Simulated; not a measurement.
PdPt, 2 atoms in the cell. Symmetry: R-3m, No. 166, trigonal system. Conventional cell: a = 2.767 Å, b = 2.767 Å, c = 13.681 Å, α = 90.00°, β = 90.00°, γ = 120.00°. Pt (site symmetry -3m) is surrounded by 6 Pt at 2.77 Å and 6 Pd at 2.78 Å. Around Pd (site symmetry -3m) lie 6 Pd at 2.77 Å and 6 Pt at 2.78 Å. The cell comes from a database or a generator and needn't be the stable form of this composition.

| Item | Value |
| --- | --- |
| Program | unnamed code |
| Task | band structure |
| Functional | PBEsol |
| Potentials or basis | built-in PAW |
| Cutoff | 420 eV (not typed: the program's choice for these potentials) |
| k mesh | 11 × 11 × 11 |
| Occupations | fermi-dirac, width 0.05 eV |
| Spin | no spin polarisation |
| Path | [["G", "L", "B1"], ["B", "Z", "G", "X"], ["Q", "F", "P1", "Z"], ["L", "P"]] |
| Points for each segment of the path | 14 |

Potentials or basis: built-in PAW.

Launch:

```console
$ dft run input.yaml --threads 2 --pin off --max-ram 5632MiB --backend cpu --events-out ev --progress --plain --runs-dir out
```

Hardware: 2 threads of Arm Neoverse V1, with other jobs on the host.

Problem. Estimate the wall time of this run.

Solution. It took 5.1 s on 2 threads of Arm Neoverse V1, with other jobs on the host, peak memory 0.37 GiB. Counts: scf iterations 6, plane waves 591, k points 146, bands 24.
